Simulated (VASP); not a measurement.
# AlP (F-43m) in VASP: further runs

One crystal, AlP, is run at these levels: LDA, HSE06; tasks: dielectric tensor, equation of state.

Program: VASP 6.6.1. These are calculated values, not measurements. Logs are shortened: lines on timing, memory, paths and dates and some standing lists are left out, and cuts for length are marked.

**1. The crystal as given**

The structure is cubic, space group F-43m (No. 216). Conventional cell: a = 5.451 Å, b = 5.451 Å, c = 5.451 Å, α = 90.00°, β = 90.00°, γ = 90.00°. P (site symmetry -43m) has 4 Al at 2.36 Å as nearest neighbours. Around Al (site symmetry -43m) lie 4 P at 2.36 Å.

**2. Dielectric tensor, LDA**

File INCAR:

```
ALGO     = Normal         # electronic algorithm
EDIFF    = 1E-8           # SCF threshold, eV
ENCUT    = 400            # plane-wave cutoff, eV
GGA      = CA             # functional
ISIF     = 2              # what is computed and relaxed
ISMEAR   = 0              # smearing method
LASPH    = T              # aspherical terms in the spheres
LCHARG   = F              # write CHGCAR
LEPSILON = T              # dielectric tensor by DFPT
LREAL    = F              # projectors in reciprocal space
LWAVE    = F              # write WAVECAR
NELM     = 100            # most SCF steps
PREC     = Accurate       # precision mode
SIGMA    = 0.01           # smearing width, eV
```

File KPOINTS:

```
k-points
0
Gamma
  10 10 10
```

File POSCAR:

```
AlP
1.0
    0.0000000000      2.7255000000      2.7255000000
    2.7255000000      0.0000000000      2.7255000000
    2.7255000000      2.7255000000      0.0000000000
P Al
1 1
Direct
    0.7500000000      0.7500000000      0.7500000000
    0.0000000000      0.0000000000      0.0000000000
```

Potentials or basis: VASP PAW LDA potentials, release 64 (P, Al).

Started as:

```console
> cat potpaw_LDA.64/P/POTCAR potpaw_LDA.64/Al/POTCAR > POTCAR
> mpirun -np 1 vasp_std > vasp.out
```

OUTCAR:

```text
EDIFF = 1E-8
   ENCUT = 400
   GGA = CA
   ISIF = 2
   ISMEAR = 0
   LASPH = T
   LEPSILON = T
   LREAL = F
   NELM = 100
   PREC = Accurate

 Found     47 irreducible k-points:

 Following reciprocal coordinates:
            Coordinates               Weight
  0.000000  0.000000  0.000000      1.000000
  0.100000  0.000000  0.000000      8.000000
  0.200000  0.000000  0.000000      8.000000
  0.300000  0.000000  0.000000      8.000000
  0.400000  0.000000  0.000000      8.000000
  0.500000  0.000000  0.000000      4.000000
   k-points           NKPTS =     47   k-points in BZ     NKDIM =     47   number of bands    NBANDS=      8
   number of dos      NEDOS =    301   number of ions     NIONS =      2
   total plane-waves  NPLWV =  21952
   dimension x,y,z NGX =    28 NGY =   28 NGZ =   28
   dimension x,y,z NGXF=    56 NGYF=   56 NGZF=   56
   ions per type =               1   1
   NGX,Y,Z   is equivalent  to a cutoff of  12.08, 12.08, 12.08 a.u.
   NGXF,Y,Z  is equivalent  to a cutoff of  24.15, 24.15, 24.15 a.u.
 SYSTEM =  unknown system
   PREC   = accura    normal or accurate (medium, high low for compatibility)
   ISTART =      0    job   : 0-new  1-cont  2-samecut
   ICHARG =      2    charge: 1-file 2-atom 10-const
   ISPIN  =      1    spin polarized calculation?
   LNONCOLLINEAR =      F non collinear calculations
   LSORBIT =      F    spin-orbit coupling
   LASPH  =      T    aspherical Exc in radial PAW
   ENCUT  =  400.0 eV  29.40 Ry    5.42 a.u.   6.29  6.29  6.29*2*pi/ulx,y,z
   NELM   =    100;   NELMIN=  2; NELMDL= -5     # of ELM steps
   EDIFF  = 0.1E-07   stopping-criterion for ELM
   LREAL  =      F    real-space projection
   EDIFFG = 0.1E-06   stopping-criterion for IOM
   NSW    =      0    number of steps for IOM
   IBRION =     -1    ionic relax: 0-MD 1-quasi-New 2-CG
   NFREE  =      0    steps in history (QN), initial steepest desc. (CG)
   ISIF   =      2    stress and relaxation
   ISYM   =      2    0-nonsym 1-usesym 2-fastsym
   POTIM  = 0.5000    time-step for ionic-motion
   TEBEG  =    0.0;   TEEND  =   0.0 temperature during run
   PSTRESS=    0.0 pullay stress
   NELECT =       8.0000    total number of electrons
   NUPDOWN=      -1.0000    fix difference up-down
   EMIN   =  10.00;   EMAX   =-10.00  energy-range for DOS
   EFERMI =   0.00;   METHOD = LEGACY
   ISMEAR =     0;   SIGMA  =   0.01  broadening in eV -4-tet -1-fermi 0-gaus
   EFERMI_NEDOS =   21; number of points for ismear=-14 and -15
   IALGO  =     38    algorithm
   IMIX   =      4    mixing-type and parameters
     AMIX     =   0.40;   BMIX     =  1.00
     AMIX_MAG =   1.60;   BMIX_MAG =  1.00
  volume/ion in A,a.u.               =      20.25       136.63
  Fermi-wavevector in a.u.,A,eV,Ry     =   0.953488  1.801831 12.369596  0.909140
  Thomas-Fermi vector in A             =   2.082148
   LORBIT       =      0    0 simple, 1 ext, 2 COOP (PROOUT), +10 PAW based schemes
   GGA     = CA    functional components
   LHFCALC =     F    Hartree Fock is set to
   AEXX    =    0.0000 exact exchange contribution
   IVDW    =     0    specifies the selected vdW correction
   LEPSILON=     T    determine dielectric tensor
   LRPA    =     F    only Hartree local field effects (RPA)
 non-spin polarized calculation
 Gauss-broadening in eV      SIGMA  =   0.01
  energy-cutoff  :      400.00
  volume of cell :       40.49
 maximum number of plane-waves:       754
 NGX is ok and might be reduce to    28
   NGX = 13   NGY = 13   NGZ = 13

--------------------------------------- Ionic step        1  -------------------------------------------

 number of electron       8.0000000 magnetization

 E-fermi :   4.6103     XC(G=0):  -9.4681

 val. band max:        4.4953899032   @ k =   0.0000   0.0000   0.0000
 cond. band min:       5.9281486359   @ k =   0.5000   0.5000   0.0000
 fundamental gap:      1.4327587327
 Fermi energy:         4.6102825025

 k-point     1 :       0.0000    0.0000    0.0000
  band No.  band energies     occupation
      1      -7.0383      2.00000
      2       4.4954      2.00000
      3       4.4954      2.00000
      4       4.4954      2.00000
      5       7.6565      0.00000
      6       8.9753      0.00000
      7       8.9753      0.00000
      8       8.9753      0.00000

 k-point     2 :       0.1000    0.0000    0.0000
  band No.  band energies     occupation
      1      -6.9262      2.00000
      2       3.6183      2.00000
      3       4.3948      2.00000
      4       4.3948      2.00000
      5       8.0671      0.00000
      6       9.1700      0.00000
      7       9.1700      0.00000
      8       9.2337      0.00000

 k-point     3 :       0.2000    0.0000    0.0000
  band No.  band energies     occupation
      1      -6.6018      2.00000
      2       2.0584      2.00000
      3       4.1677      2.00000
      4       4.1677      2.00000
      5       7.8879      0.00000
      6       9.5079      0.00000
      7       9.5079      0.00000
      8      10.5538      0.00000

 k-point     4 :       0.3000    0.0000    0.0000
  band No.  band energies     occupation
      1      -6.1120      2.00000
      2       0.5455      2.00000
      3       3.9375      2.00000
      4       3.9375      2.00000
      5       7.5232      0.00000
      6       9.5232      0.00000
      7       9.5232      0.00000
      8      11.9642      0.00000

 k-point     5 :       0.4000    0.0000    0.0000
  band No.  band energies     occupation
      1      -5.5868      2.00000
      2      -0.6282      2.00000
      3       3.7794      2.00000
      4       3.7794      2.00000
      5       7.2692      0.00000
      6       9.3253      0.00000
      7       9.3253      0.00000
      8      12.5515      0.00000

 k-point     6 :       0.5000    0.0000    0.0000
  band No.  band energies     occupation
      1      -5.3288      2.00000
      2      -1.1071      2.00000
      3       3.7243      2.00000
      4       3.7243      2.00000
      5       7.1811      0.00000
      6       9.2288      0.00000
      7       9.2288      0.00000
      8      12.5779      0.00000

 [... further k-points ...]

  FORCE on cell =-STRESS in cart. coord.  units (eV):
  Direction    XX          YY          ZZ          XY          YZ          ZX
  --------------------------------------------------------------------------------------
  -------------------------------------------------------------------------------------
  Total       -0.1974388     -0.1974388     -0.1974388      0.0000000      0.0000000     -0.0000000
  in kB       -7.8122216     -7.8122216     -7.8122216      0.0000000      0.0000000     -0.0000000
  external PRESSURE =      -7.8122216 kB  Pullay stress =       0.0000000 kB

 VOLUME and BASIS-vectors are now :
 -----------------------------------------------------------------------------
  energy-cutoff  :      400.00
  volume of cell :       40.49
      direct lattice vectors                 reciprocal lattice vectors
     0.000000000  2.725500000  2.725500000    -0.183452578  0.183452578  0.183452578
     2.725500000  0.000000000  2.725500000     0.183452578 -0.183452578  0.183452578
     2.725500000  2.725500000  0.000000000     0.183452578  0.183452578 -0.183452578

 POSITION                                       TOTAL-FORCE (eV/Angst)
 -----------------------------------------------------------------------------------
      4.08825      4.08825      4.08825         0.000000      0.000000      0.000000
      0.00000      0.00000      0.00000        -0.000000     -0.000000     -0.000000
 -----------------------------------------------------------------------------------
    total drift:                                0.000000      0.000000     -0.000000

  FREE ENERGIE OF THE ION-ELECTRON SYSTEM (eV)
  ---------------------------------------------------
  free  energy   TOTEN  =       -11.4122219689 eV

  energy  without entropy=      -11.4122219689  energy(sigma->0) =      -11.41222197

 HEAD OF MICROSCOPIC STATIC DIELECTRIC TENSOR (INDEPENDENT PARTICLE, excluding Hartree and local field effects)
 ------------------------------------------------------
           9.212128     0.000000    -0.000000
          -0.000000     9.212128     0.000000
          -0.000000    -0.000000     9.212128
 ------------------------------------------------------

 Free energy of the ion-electron system (eV)
  ---------------------------------------------------
  ---------------------------------------------------
  free energy    TOTEN  =        -0.88933321 eV

  energy without entropy =       -0.88933321

------------------------ aborting loop because EDIFF is reached ----------------------------------------

--------------------------------------- Ionic step        2  -------------------------------------------

------------------------ aborting loop because EDIFF is reached ----------------------------------------

--------------------------------------- Ionic step        3  -------------------------------------------

 Free energy of the ion-electron system (eV)
  ---------------------------------------------------
  ---------------------------------------------------
  free energy    TOTEN  =        -0.88933318 eV

  energy without entropy =       -0.88933318

------------------------ aborting loop because EDIFF is reached ----------------------------------------

 PIEZOELECTRIC TENSOR FIELD DIRECTION 3  (e Angst)
 -----------------------------------------------------------------------------
    -0.00088  1.71809  0.00000           (  0.00000 -0.02660  0.00000)
     1.71809 -0.00088  0.00000           ( -0.02660  0.00000  0.00000)
     0.00000  0.00000 -0.00028           (  0.00000  0.00000  0.00000)

 PIEZOELECTRIC TENSOR FIELD DIRECTION 3  (C/m^2)
 -----------------------------------------------------------------------------
    -0.00035  0.67981  0.00000
     0.67981 -0.00035  0.00000
     0.00000  0.00000 -0.00011

 MACROSCOPIC STATIC DIELECTRIC TENSOR (including local field effects in DFT)
 ------------------------------------------------------
           8.417040    -0.000000     0.000000
           0.000000     8.417040     0.000000
          -0.000000    -0.000000     8.417040
 ------------------------------------------------------

 PIEZOELECTRIC TENSOR (including local field effects)  for field in x, y, z        (e  Angst)
          XX          YY          ZZ          XY          YZ          ZX
  --------------------------------------------------------------------------------
  x     0.00000     0.00000     0.00000     0.00000     1.72008    -0.00000
  y    -0.00000     0.00000    -0.00000    -0.00000     0.00000     1.72008
  z    -0.00000    -0.00000     0.00000     1.72008     0.00000     0.00000

 PIEZOELECTRIC TENSOR (including local field effects)  for field in x, y, z        (C/m^2)
          XX          YY          ZZ          XY          YZ          ZX
  --------------------------------------------------------------------------------
  x     0.00000     0.00000     0.00000     0.00000     0.68060    -0.00000
  y    -0.00000     0.00000    -0.00000    -0.00000     0.00000     0.68060
  z    -0.00000    -0.00000     0.00000     0.68060     0.00000     0.00000

 BORN EFFECTIVE CHARGES (including local field effects) (in |e|, cummulative output)
 ---------------------------------------------------------------------------------
 ion    1
    1    -2.22315     0.00000     0.00000
    2    -0.00000    -2.22315     0.00000
    3     0.00000    -0.00000    -2.22315
 ion    2
    1     2.22315    -0.00000     0.00000
    2     0.00000     2.22315    -0.00000
    3    -0.00000     0.00000     2.22315
```

It took 88 s on 1 thread of Intel Xeon 6975P-C (Granite Rapids), shared host; peak memory 0.22 GiB.

These settings aren't checked as converged: the numbers below hold their error.

Results:

```yaml
Band_gap_on_the_k_mesh: 1.43 eV, indirect (least direct gap 3.16 eV)
Electronic_dielectric_tensor_diagonal: 8.42
Born_charges_mean_of_the_diagonal: P -2.22; Al +2.22 e
```

**3. Dielectric tensor, LDA**

INCAR, as its differences from that of step 2:

```diff
@@ -2,3 +2,3 @@
 EDIFF    = 1E-8           # SCF threshold, eV
-ENCUT    = 400            # plane-wave cutoff, eV
+ENCUT    = 460            # plane-wave cutoff, eV
 GGA      = CA             # functional
```

KPOINTS is that of step 2.

POSCAR is that of step 2.

Potentials or basis: VASP PAW LDA potentials, release 64 (P, Al).

Started as:

```console
> cat potpaw_LDA.64/P/POTCAR potpaw_LDA.64/Al/POTCAR > POTCAR
> mpirun -np 1 vasp_std > vasp.out
```

OUTCAR:

```text
EDIFF = 1E-8
   ENCUT = 460
   GGA = CA
   ISIF = 2
   ISMEAR = 0
   LASPH = T
   LEPSILON = T
   LREAL = F
   NELM = 100
   PREC = Accurate

 Found     47 irreducible k-points:

 Following reciprocal coordinates:
            Coordinates               Weight
  0.000000  0.000000  0.000000      1.000000
  0.100000  0.000000  0.000000      8.000000
  0.200000  0.000000  0.000000      8.000000
  0.300000  0.000000  0.000000      8.000000
  0.400000  0.000000  0.000000      8.000000
  0.500000  0.000000  0.000000      4.000000
   k-points           NKPTS =     47   k-points in BZ     NKDIM =     47   number of bands    NBANDS=      8
   number of dos      NEDOS =    301   number of ions     NIONS =      2
   total plane-waves  NPLWV =  21952
   dimension x,y,z NGX =    28 NGY =   28 NGZ =   28
   dimension x,y,z NGXF=    56 NGYF=   56 NGZF=   56
   ions per type =               1   1
   NGX,Y,Z   is equivalent  to a cutoff of  12.08, 12.08, 12.08 a.u.
   NGXF,Y,Z  is equivalent  to a cutoff of  24.15, 24.15, 24.15 a.u.
 SYSTEM =  unknown system
   PREC   = accura    normal or accurate (medium, high low for compatibility)
   ISTART =      0    job   : 0-new  1-cont  2-samecut
   ICHARG =      2    charge: 1-file 2-atom 10-const
   ISPIN  =      1    spin polarized calculation?
   LNONCOLLINEAR =      F non collinear calculations
   LSORBIT =      F    spin-orbit coupling
   LASPH  =      T    aspherical Exc in radial PAW
   ENCUT  =  460.0 eV  33.81 Ry    5.81 a.u.   6.74  6.74  6.74*2*pi/ulx,y,z
   NELM   =    100;   NELMIN=  2; NELMDL= -5     # of ELM steps
   EDIFF  = 0.1E-07   stopping-criterion for ELM
   LREAL  =      F    real-space projection
   EDIFFG = 0.1E-06   stopping-criterion for IOM
   NSW    =      0    number of steps for IOM
   IBRION =     -1    ionic relax: 0-MD 1-quasi-New 2-CG
   NFREE  =      0    steps in history (QN), initial steepest desc. (CG)
   ISIF   =      2    stress and relaxation
   ISYM   =      2    0-nonsym 1-usesym 2-fastsym
   POTIM  = 0.5000    time-step for ionic-motion
   TEBEG  =    0.0;   TEEND  =   0.0 temperature during run
   PSTRESS=    0.0 pullay stress
[... 139 lines left out ...]
           0.000000     9.212416     0.000000
           0.000000     0.000000     9.212416
 ------------------------------------------------------

 Free energy of the ion-electron system (eV)
  ---------------------------------------------------
  ---------------------------------------------------
  free energy    TOTEN  =        -0.88936062 eV

  energy without entropy =       -0.88936062

------------------------ aborting loop because EDIFF is reached ----------------------------------------

--------------------------------------- Ionic step        2  -------------------------------------------

------------------------ aborting loop because EDIFF is reached ----------------------------------------

--------------------------------------- Ionic step        3  -------------------------------------------

 Free energy of the ion-electron system (eV)
  ---------------------------------------------------
  ---------------------------------------------------
  free energy    TOTEN  =        -0.88936059 eV

  energy without entropy =       -0.88936059

------------------------ aborting loop because EDIFF is reached ----------------------------------------

 PIEZOELECTRIC TENSOR FIELD DIRECTION 3  (e Angst)
 -----------------------------------------------------------------------------
    -0.00088  1.71790  0.00000           (  0.00000 -0.02658  0.00000)
     1.71790 -0.00088  0.00000           ( -0.02658  0.00000  0.00000)
     0.00000  0.00000 -0.00028           (  0.00000  0.00000  0.00000)

 PIEZOELECTRIC TENSOR FIELD DIRECTION 3  (C/m^2)
 -----------------------------------------------------------------------------
    -0.00035  0.67974  0.00000
     0.67974 -0.00035  0.00000
     0.00000  0.00000 -0.00011

 MACROSCOPIC STATIC DIELECTRIC TENSOR (including local field effects in DFT)
 ------------------------------------------------------
           8.417268    -0.000000    -0.000000
           0.000000     8.417268    -0.000000
          -0.000000    -0.000000     8.417268
 ------------------------------------------------------

 PIEZOELECTRIC TENSOR (including local field effects)  for field in x, y, z        (e  Angst)
          XX          YY          ZZ          XY          YZ          ZX
  --------------------------------------------------------------------------------
  x     0.00000    -0.00000    -0.00000     0.00000     1.71990    -0.00000
  y     0.00000     0.00000     0.00000     0.00000     0.00000     1.71990
  z    -0.00000    -0.00000     0.00000     1.71990     0.00000     0.00000

 PIEZOELECTRIC TENSOR (including local field effects)  for field in x, y, z        (C/m^2)
          XX          YY          ZZ          XY          YZ          ZX
  --------------------------------------------------------------------------------
  x     0.00000    -0.00000    -0.00000     0.00000     0.68053    -0.00000
  y     0.00000     0.00000     0.00000     0.00000     0.00000     0.68053
  z    -0.00000    -0.00000     0.00000     0.68053     0.00000     0.00000

 BORN EFFECTIVE CHARGES (including local field effects) (in |e|, cummulative output)
 ---------------------------------------------------------------------------------
 ion    1
    1    -2.22302    -0.00000    -0.00000
    2     0.00000    -2.22302    -0.00000
    3     0.00000     0.00000    -2.22302
 ion    2
    1     2.22302     0.00000     0.00000
    2    -0.00000     2.22302     0.00000
    3    -0.00000    -0.00000     2.22302
```

OSZICAR:

```text
N       E                     dE             d eps       ncg     rms          rms(c)
DAV:   1     0.968976725651E+01    0.96898E+01   -0.30183E+03   760   0.683E+02
[... 13 lines left out ...]
RMM:   6    -0.888977584218E+00   -0.44924E-03   -0.10371E-04  4667   0.654E-02    0.204E-02
RMM:   7    -0.889331316960E+00   -0.35373E-03   -0.12499E-05  4804   0.203E-02    0.534E-03
RMM:   8    -0.889358466770E+00   -0.27150E-04   -0.25713E-06  4604   0.931E-03    0.387E-04
RMM:   9    -0.889355100845E+00    0.33659E-05    0.13579E-07  4898   0.206E-03    0.372E-04
RMM:  10    -0.889362028052E+00   -0.69272E-05    0.22193E-07  4908   0.331E-04    0.130E-04
RMM:  11    -0.889360210593E+00    0.18175E-05    0.41933E-07  3494   0.713E-05    0.332E-05
RMM:  12    -0.889360588624E+00   -0.37803E-06    0.39039E-08  2833   0.644E-05    0.590E-06
```

Run time: 90 s. Hardware: 1 thread of Intel Xeon 6975P-C (Granite Rapids), shared host; peak memory 0.24 GiB.

The run converged, but some of its settings lie outside the range that counts as converged, so its numbers aren't taken as properties of the crystal.

What came out:

| Quantity | Value |
| --- | --- |
| Band gap on the k mesh | 1.43 eV, indirect (least direct gap 3.16 eV) |
| Electronic dielectric tensor (diagonal) | 8.42 |
| Born charges (mean of the diagonal) | P -2.22; Al +2.22 e |

(Continued in part 2 of 2.)
